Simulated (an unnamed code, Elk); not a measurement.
## O K-edge absorption of NiO

```
CELL_PARAMETERS angstrom
0.00000 2.09131 2.09131
2.09131 0.00000 2.09131
2.09131 2.09131 0.00000
ATOMIC_POSITIONS crystal
Ni 0.00000 0.00000 0.00000
O 0.50000 0.50000 0.50000
```

Atoms are numbered in the order listed.

The cell is COD entry 4320487, as deposited and not checked against the literature; nothing was relaxed.

Semilocal functionals without U often leave such compounds metallic or with too small a gap, and the real magnetic order may differ.

Runs of this kind can end on a higher state of the open shell or of the magnetic order, so this needn't be the ground state of the method.

Computed with DFT, PBE, all-electron APW+lo, Dirac cores, scalar-relativistic bands in Elk 11.2.3 with local patches.

Sampling and basis: a Γ-centred 14×14×14 k mesh, Fermi–Dirac smearing of 0.272 eV, R·Kmax = 8 on the mean sphere radius, lmax = 10, spin-polarised from start moments Ni1 up, ending with a cell moment of 1.28 μB; the unnamed code's LAPW agrees with Elk's plain run of this crystal in finding no gap and within 0.2 μB a magnetic atom in the moment (where the two part, Elk's levels and gaps are left out).

The O 1s shell is put among the bands by a local orbital, and Im ε is summed over dipole transitions between independent particles: no core hole and no many-body shifts, Lorentzian width 0.27 eV, then smoothed by a Gaussian of σ = 0.45 eV. The mean is that of the xx, yy and zz components. Energies count from the threshold (the core level to the lowest empty state), 507 eV on the Kohn–Sham scale; measured edges lie higher. Heights depend on the basis, and the smearing of the occupations adds weight just under the threshold. Peak positions grow less certain, by 1 to 2 eV, past some 12 eV over an onset, and fine ripples come from the finite k mesh.

Problem. Where do the distinct peaks (prominence of 5 units or more within the range shown) of the orientation-averaged spectrum lie (height, with the largest as 100)?

Solution. 0.7 eV (50), 10.4 eV (100), 15.7 eV (36).

Problem. Tabulate the spectrum, scaled to 100 at the maximum of the mean.

Solution. 
```tsv
E − threshold (eV)	mean
-1.5	5
-0.5	20
0.4	47
1.4	44
2.3	17
3.3	9
4.2	13
5.2	22
6.1	34
7.1	42
8.0	39
9.0	46
9.9	87
10.9	93
11.8	51
12.8	22
13.8	14
14.7	26
15.7	36
16.6	28
17.6	17
```

Wall-clock times with 2 atoms in the input: unnamed code, 87 s, on one thread of Intel Xeon Platinum 8488C (Sapphire Rapids), where recorded. Some hosts were shared, so the times are rough. The unnamed code was a development build.
